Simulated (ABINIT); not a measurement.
TePtSe:

```
Pt Te Se
1.0
     3.90767    0.00000    0.00000
    -1.95383    3.38414    0.00000
     0.00000    0.00000    5.34241
Pt Te Se
1 1 1
Cartesian
  0.0000 2.2561 5.3023
  0.0000 0.0000 1.3496
  1.9538 1.1280 4.0330
```

The cell comes from a database or a generator and needn't be the stable form of this composition.

```yaml
Program: ABINIT 10.8.3 (patched build)
Task: single point
Functional: PBE
Potentials_or_basis: JTH PAW PBE v2.0
Cutoff: 435 eV
k_mesh: 8 × 8 × 5
Occupations: fermi-dirac, width 0.05 eV
Spin: no spin polarisation
```

On this cell: pressure 2.8 GPa; largest force 0.497 eV/Å; band gap on the k mesh none (metal or under the smearing width).

The same run follows on a disturbed copy (atoms moved at random, drawn with an rms of 0.05 Å):

```xyz
3
Lattice="3.9077 0.0000 0.0000 -1.9538 3.3841 0.0000 0.0000 0.0000 5.3424" Properties=species:S:1:pos:R:3 pbc="T T T"
Pt   -0.0389    2.2433    5.3147
Te   -0.0029    0.0453    1.3558
Se    1.9719    1.1140    4.0118
```

**Question.** What does the disturbed cell give?

**Answer.** The energy (extrapolated to zero smearing) moves by +9.6 meV/atom; pressure 2.5 GPa; largest force 0.943 eV/Å; band gap on the k mesh none (metal or under the smearing width).

Forces on the atoms (eV/Å):
```
Pt   0.548  0.493 -0.589
Te  -0.255 -0.493  0.540
Se  -0.293  0.000  0.048
```

Stress tensor (GPa, compression positive):
```
 2.30 -0.15  0.04
-0.15  4.06 -1.46
 0.04 -1.46  1.26
```

Of two timed runs behind this (PBE single point; inputs of 3 atoms), the shorter took 1.7 min of wall time and the longer 6.5 min, on one thread of Intel Xeon at 2.5 GHz (Skylake/Cascade Lake). Launch command: `abinit run.abi > log 2>&1`. The hosts were shared, so the times are rough.
